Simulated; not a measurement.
# MoPt2: properties at the relaxed cell

An exercise on one series of results from a longer session: the logs are not shown, and one member is left open.

Program: an electronic-structure code. Level of theory: DFT PBEsol, scalar-relativistic, plane waves, PAW. These are calculated values, not measurements.

2 further runs of the same task are left out: 2 set aside as unsound or not needed.

## The starting structure

It takes space group Immm (No. 71, orthorhombic). The conventional cell has a = 2.745 Å, b = 3.933 Å, c = 8.263 Å, α = 90.00°, β = 90.00°, γ = 90.00°. Around Mo (site symmetry mmm) lie 2 Mo at 2.74 Å and 10 Pt at 2.75 to 2.78 Å. Pt (site symmetry mm2) is surrounded by 7 Pt at 2.70 to 2.79 Å and 5 Mo at 2.75 to 2.78 Å.

Coordinates:

```cif
data_structure
_symmetry_space_group_name_H-M 'P 1'
_symmetry_Int_Tables_number 1
_cell_length_a 4.7770
_cell_length_b 4.7770
_cell_length_c 4.7770
_cell_angle_alpha 146.608
_cell_angle_beta 131.383
_cell_angle_gamma 60.263
_cell_volume 44.60
loop_
_atom_site_label
_atom_site_type_symbol
_atom_site_fract_x
_atom_site_fract_y
_atom_site_fract_z
_atom_site_occupancy
Mo1 Mo 0.00000 0.00000 0.00000 1
Pt1 Pt 0.66337 0.66337 0.00000 1
Pt2 Pt 0.33663 0.33663 0.00000 1
```

This cell was relaxed beforehand with the same method: volume 14.87 Å³/atom, gap on the mesh none (metal).

The first run:

Input file input.yaml:

```yaml
crystal:
  lattice:
    - [-1.3585284306, 1.9466045735, 4.0897798966]
    - [1.3585284306, -1.9466045735, 4.0897798966]
    - [1.3585284306, 1.9466045735, -4.0897798966]
  atoms:
    - { symbol: Mo, position: [0.0, 0.0, 0.0] }
    - { symbol: Pt, position: [0.6633654176, 0.6633654176, 0.0] }
    - { symbol: Pt, position: [0.3366345824, 0.3366345824, 0.0] }
basis:
  ecutwfc: 420
kpoints:
  mp_grid: { grid: [18, 18, 18] }
hamiltonian:
  xc: pbesol
scf:
  occupations: { method: gaussian, width: 0.1 }
output:
  forces: true
  stress: true
  eigenvalues: true
relax:
  adjacent_minimum: "off"
  f_tol: 0.01
  max_steps: 30
  cell: { stress_tol: 0.1, fix: [volume] }
```

Run with:

```console
$ dft run input.yaml --threads 1 --pin off --max-ram 2560MiB --backend cpu --events-out ev --progress --plain --runs-dir out
```

Steps of the session up to this table: The cell scaled to 0.97 of its volume; The cell scaled to 1.03 of its volume; Point at V/V0 = 0.94; The cell scaled to 1.06 of its volume; The cell scaled to 0.91 of its volume.

One of the session's tables, all rows but one given; the rest of the session is left out.

It belongs to the step «Equation of state». 

| volume (Å³/atom) | energy above the lowest point (meV/atom) | pressure (GPa) |
| --- | --- | --- |
| 13.529 | 137.9 | 36.30 |
| 13.975 | 57.4 | 21.99 |
| 14.421 | 13.5 | 10.01 |
| 14.867 | 0.0 | 0.00 |
| 15.313 | ? | ? |
| 15.759 | 45.4 | -15.34 |

Estimate the missing values for volume (Å³/atom) = 15.313.

Worked estimate for «energy above the lowest point (meV/atom)». A straight line through the neighbours (14.867, 0.0) and (15.759, 45.4) gives 0.0 + (45.4 − 0.0) × (15.313 − 14.867) / (15.759 − 14.867) = 22.7; a parabola fitted to 3 rows on both sides gives 10.6.

The run gave: energy above the lowest point (meV/atom): 12.1; pressure (GPa): -8.37. In «energy above the lowest point (meV/atom)» the line misses by +10.6 and the parabola by -1.5.

Run times: 5 of the runs behind this (PBEsol fixed-volume relaxation; inputs of 3 atoms) took 2.6 to 3.8 min of wall time each (median 2.9 min), on one thread of Arm Neoverse V2. The hosts were shared, so the times are rough. The program was a development build.
